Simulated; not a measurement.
## Strain response of CdAg

Level of theory: DFT PBE, scalar-relativistic, plane waves, PAW. (420 eV cutoff, 12×12×12 k-mesh, Gaussian smearing of 0.10 eV, no spin polarisation)

Reference structure (relaxed):

```
CELL_PARAMETERS angstrom
3.38791 0.00000 0.00000
0.00000 3.38791 0.00000
0.00000 0.00000 3.38791
ATOMIC_POSITIONS crystal
Cd 0.50000 0.50000 0.50000
Ag 0.00000 0.00000 0.00000
```

Deformation: all cell vectors scaled alike, the atoms relaxed, all within the symmetry that the strain leaves. Energies are extrapolated to zero smearing.

```
strain (%)  ΔE (meV/atom) a (Å) b (Å) c (Å)
      -6.0          195.1  3.185  3.185  3.185
      -4.0           78.3  3.252  3.252  3.252
      -2.0           17.6  3.320  3.320  3.320
      +0.0            0.0  3.388  3.388  3.388
      +2.0           15.0  3.456  3.456  3.456
      +4.0           54.2  3.523  3.523  3.523
      +6.0          111.2  3.591  3.591  3.591
```

What stiffness (1/V) d²E/dε² at zero strain does a cubic fit over all points give?

A cubic fit gives (1/V) d²E/dε² = 703 GPa at zero strain (nine times the bulk modulus at fixed shape).

Timing: 7 of the runs behind this (PBE single point; inputs of 2 atoms) took 2.1 to 3.6 s of wall time each (median 2.5 s), on one thread (processor not recorded). The program was a development build.
